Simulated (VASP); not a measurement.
# B2W (P6/mmm) in VASP: a series of runs, part 2 of 2

VASP 6.6.1. Earlier steps stand in the parts before.

**4. Single point, PBEsol**

INCAR

```
SYSTEM = B2W
PREC = Accurate ; ENCUT = 700
EDIFF = 1E-6 ; ISMEAR = 1
SIGMA = 0.15 ; LREAL = .False.
LASPH = .True. ; NELM = 100
ALGO = Normal ; ISIF = 2
LWAVE = .False. ; LCHARG = .False.
GGA = PS ; NBANDS = 17
ADDGRID = .False.
```

KPOINTS

```
regular mesh
0
Gamma
  9 9 8
  0 0 0
```

POSCAR

```
B2W
1.0
    3.0200000000      0.0000000000      0.0000000000
   -1.5100000000      2.6153967194      0.0000000000
    0.0000000000      0.0000000000      3.0500000000
W B
1 2
Direct
   -0.0218920000     -0.0220480000      0.0112440000
    0.6425520000      0.2985560000      0.5192580000
    0.3160480000      0.6482660000      0.4936010000
```

Potentials or basis: VASP PAW PBE potentials, release 64 (W_sv, B).

Launch:

```bash
> cat potpaw_PBE.64/W_sv/POTCAR potpaw_PBE.64/B/POTCAR > POTCAR
> mpirun -np 1 vasp_std > vasp.out
```

OUTCAR:

```text
SYSTEM = B2W
   PREC = Accurate
   ENCUT = 700
   EDIFF = 1E-6
   ISMEAR = 1
   LREAL = .False.
   LASPH = .True.
   NELM = 100
   ISIF = 2
   GGA = PS

 Found    325 irreducible k-points:

 Following reciprocal coordinates:
            Coordinates               Weight
  0.000000  0.000000  0.000000      1.000000
  0.111111 -0.000000  0.000000      2.000000
  0.000000  0.111111  0.000000      2.000000
 -0.111111  0.111111  0.000000      2.000000
  0.222222  0.000000  0.000000      2.000000
  0.000000  0.222222  0.000000      2.000000
   k-points           NKPTS =    325   k-points in BZ     NKDIM =    325   number of bands    NBANDS=     17
   number of dos      NEDOS =    301   number of ions     NIONS =      3
   total plane-waves  NPLWV =  21952
   dimension x,y,z NGX =    28 NGY =   28 NGZ =   28
   dimension x,y,z NGXF=    56 NGYF=   56 NGZF=   56
   ions per type =               1   2
   NGX,Y,Z   is equivalent  to a cutoff of  15.41, 15.41, 15.26 a.u.
   NGXF,Y,Z  is equivalent  to a cutoff of  30.83, 30.83, 30.52 a.u.
 SYSTEM =  B2W
   PREC   = accura    normal or accurate (medium, high low for compatibility)
   ISTART =      0    job   : 0-new  1-cont  2-samecut
   ICHARG =      2    charge: 1-file 2-atom 10-const
   ISPIN  =      1    spin polarized calculation?
   LNONCOLLINEAR =      F non collinear calculations
   LSORBIT =      F    spin-orbit coupling
   LASPH  =      T    aspherical Exc in radial PAW
   ENCUT  =  700.0 eV  51.45 Ry    7.17 a.u.   6.51  6.51  6.58*2*pi/ulx,y,z
[... 50 lines left out ...]

 E-fermi :  13.5407     XC(G=0): -14.1227

 val. band max:       13.5354624971   @ k =   0.3333   0.3333   0.1250
 cond. band min:      13.5482454502   @ k =  -0.4444   0.3333   0.0000
 fundamental gap:      0.0127829531
 Fermi energy:        13.5407324990

 k-point     1 :       0.0000    0.0000    0.0000
  band No.  band energies     occupation
      1     -61.5762      2.00000
      2     -25.9428      2.00000
      3     -25.6742      2.00000
      4     -25.6425      2.00000
      5      -3.2521      2.00000
      6       7.0692      2.00000
[... 97 lines left out ...]
      4     -25.7347      2.00000
      5      -2.1583      2.00000
      6       5.2855      2.00000
[... 9 lines left out ...]
     16      20.6412      0.00000
     17      21.7041      0.00000

 [... further k-points ...]
[... 5 lines left out ...]
  --------------------------------------------------------------------------------------
  -------------------------------------------------------------------------------------
  Total        4.2280706      4.1594174      5.8510221     -0.0050651     -0.0589577     -0.0013327
  in kB      281.1955593    276.6296548    389.1329088     -0.3368650     -3.9210919     -0.0886363
  external PRESSURE =     315.6527076 kB  Pullay stress =       0.0000000 kB

 VOLUME and BASIS-vectors are now :
 -----------------------------------------------------------------------------
  energy-cutoff  :      700.00
  volume of cell :       24.09
      direct lattice vectors                 reciprocal lattice vectors
     3.020000000  0.000000000  0.000000000     0.331125828  0.191175586  0.000000000
    -1.510000000  2.615396719  0.000000000     0.000000000  0.382351172  0.000000000
     0.000000000  0.000000000  3.050000000     0.000000000  0.000000000  0.327868852

 POSITION                                       TOTAL-FORCE (eV/Angst)
 -----------------------------------------------------------------------------------
      1.47718      2.55773      0.03429         0.094709     -0.114960     -0.277671
      1.48969      0.78084      1.58374        -0.107259      0.760413     -0.422274
     -0.02442      1.69547      1.50548         0.012551     -0.645453      0.699945
 -----------------------------------------------------------------------------------
    total drift:                               -0.000028      0.000028      0.000187

  FREE ENERGIE OF THE ION-ELECTRON SYSTEM (eV)
  ---------------------------------------------------
  free  energy   TOTEN  =       -27.9821421423 eV

  energy  without entropy=      -27.9815512375  energy(sigma->0) =      -27.98194517
```

OSZICAR:

```text
N       E                     dE             d eps       ncg     rms          rms(c)
DAV:   1     0.142964430991E+03    0.14296E+03   -0.12417E+04 11050   0.159E+03
DAV:   2    -0.265589597632E+02   -0.16952E+03   -0.16492E+03 12704   0.402E+02
DAV:   3    -0.313331989106E+02   -0.47742E+01   -0.47151E+01 13514   0.597E+01
DAV:   4    -0.313639697485E+02   -0.30771E-01   -0.30731E-01 13112   0.484E+00
DAV:   5    -0.313641278195E+02   -0.15807E-03   -0.15806E-03 13525   0.369E-01    0.376E+01
DAV:   6    -0.280313040809E+02    0.33328E+01   -0.12157E+01 12666   0.259E+01    0.110E+01
DAV:   7    -0.280006643914E+02    0.30640E-01   -0.25805E-01 11727   0.425E+00    0.657E+00
DAV:   8    -0.279826294671E+02    0.18035E-01   -0.13737E-02 13938   0.121E+00    0.399E-01
DAV:   9    -0.279821565043E+02    0.47296E-03   -0.11459E-03 12402   0.314E-01    0.879E-02
DAV:  10    -0.279821420897E+02    0.14415E-04   -0.68495E-05 13157   0.639E-02    0.125E-02
DAV:  11    -0.279821421423E+02   -0.52627E-07   -0.22182E-06 11922   0.153E-02
   1 F= -.27982142E+02 E0= -.27981945E+02  d E =-.590905E-03
```

The run converged, but some of its settings lie outside the range that counts as converged, so its numbers aren't taken as properties of the crystal.

Results:

```yaml
Free_energy: -27.9821 eV
Pressure: 31.6 GPa
Largest_force: 0.952 eV/Å
Band_gap_on_the_k_mesh: none (metal or under the smearing width)
```

Caveat: the PAW data sets were made with another functional, which shifts forces and pressure a little.

**5. Single point, PBEsol**

INCAR, as its differences from that of step 4:

```diff
@@ -1,3 +1,3 @@
 SYSTEM = B2W
-PREC = Accurate ; ENCUT = 700
+PREC = Accurate ; ENCUT = 350
 EDIFF = 1E-6 ; ISMEAR = 1
```

KPOINTS

```
regular mesh
0
Gamma
  13 13 11
  0 0 0
```

POSCAR

```
B2W
1.0
    3.0200000000      0.0000000000      0.0000000000
   -1.5100000000      2.6153967194      0.0000000000
    0.0000000000      0.0000000000      3.0500000000
W B
1 2
Direct
    0.0000000000      0.0000000000      0.0000000000
    0.6666666667      0.3333333333      0.5000000000
    0.3333333333      0.6666666667      0.5000000000
```

Potentials or basis: VASP PAW PBE potentials, release 64 (W_sv, B).

Launch:

```bash
> cat potpaw_PBE.64/W_sv/POTCAR potpaw_PBE.64/B/POTCAR > POTCAR
> mpirun -np 1 vasp_std > vasp.out
```

OUTCAR:

```text
SYSTEM = B2W
   PREC = Accurate
   ENCUT = 350
   EDIFF = 1E-6
   ISMEAR = 1
   LREAL = .False.
   LASPH = .True.
   NELM = 100
   ISIF = 2
   GGA = PS

 Found    126 irreducible k-points:

 Following reciprocal coordinates:
            Coordinates               Weight
  0.000000  0.000000  0.000000      1.000000
  0.076923  0.000000  0.000000      6.000000
  0.153846  0.000000  0.000000      6.000000
  0.230769 -0.000000  0.000000      6.000000
  0.307692  0.000000  0.000000      6.000000
  0.384615 -0.000000  0.000000      6.000000
   k-points           NKPTS =    126   k-points in BZ     NKDIM =    126   number of bands    NBANDS=     17
[... 192 lines left out ...]

 [... further k-points ...]
[... 5 lines left out ...]
  --------------------------------------------------------------------------------------
  -------------------------------------------------------------------------------------
  Total        3.6789758      3.6789758      6.2740986     -0.0000000     -0.0000000      0.0000000
  in kB      244.6770059    244.6770059    417.2703860     -0.0000000     -0.0000000      0.0000000
  external PRESSURE =     302.2081326 kB  Pullay stress =       0.0000000 kB

 VOLUME and BASIS-vectors are now :
 -----------------------------------------------------------------------------
  energy-cutoff  :      350.00
  volume of cell :       24.09
      direct lattice vectors                 reciprocal lattice vectors
     3.020000000  0.000000000  0.000000000     0.331125828  0.191175586  0.000000000
    -1.510000000  2.615396719  0.000000000     0.000000000  0.382351172  0.000000000
     0.000000000  0.000000000  3.050000000     0.000000000  0.000000000  0.327868852

 POSITION                                       TOTAL-FORCE (eV/Angst)
 -----------------------------------------------------------------------------------
      0.00000      0.00000      0.00000         0.000000      0.000000      0.000000
      1.51000      0.87180      1.52500        -0.000000      0.000000      0.000000
     -0.00000      1.74360      1.52500         0.000000      0.000000      0.000000
 -----------------------------------------------------------------------------------
    total drift:                               -0.000000      0.000000     -0.000000

  FREE ENERGIE OF THE ION-ELECTRON SYSTEM (eV)
  ---------------------------------------------------
  free  energy   TOTEN  =       -28.0240563086 eV

  energy  without entropy=      -28.0227128186  energy(sigma->0) =      -28.02360848
```

These settings aren't checked as converged: the numbers below hold their error.

Results:

| Item | Value |
| --- | --- |
| Free energy | -28.0241 eV |
| Band gap on the k mesh | none (metal or under the smearing width) |

Caveat: the cutoff is under 1.25 times the usual one of these potentials, so pressure, stress and relaxed cells hold a basis-set (Pulay) error; the pressure on the cell as given is tens of GPa; the PAW data sets were made with another functional, which shifts forces and pressure a little.

**6. Single point, PBEsol**

INCAR is that of step 5.

KPOINTS is that of step 5.

POSCAR

```
B2W
1.0
    3.0200000000      0.0000000000      0.0000000000
   -1.5100000000      2.6153967194      0.0000000000
    0.0000000000      0.0000000000      3.0500000000
W B
1 2
Direct
   -0.0218920000     -0.0220480000      0.0112440000
    0.6425520000      0.2985560000      0.5192580000
    0.3160480000      0.6482660000      0.4936010000
```

Potentials or basis: VASP PAW PBE potentials, release 64 (W_sv, B).

Launch:

```bash
> cat potpaw_PBE.64/W_sv/POTCAR potpaw_PBE.64/B/POTCAR > POTCAR
> mpirun -np 1 vasp_std > vasp.out
```

The run converged, but some of its settings lie outside the range that counts as converged, so its numbers aren't taken as properties of the crystal.

Results:

```
Free energy            : -27.9849 eV
Largest force          : 0.947 eV/Å
Band gap on the k mesh : none (metal or under the smearing width)
```

Caveat: the cutoff is under 1.25 times the usual one of these potentials, so pressure, stress and relaxed cells hold a basis-set (Pulay) error; the PAW data sets were made with another functional, which shifts forces and pressure a little.
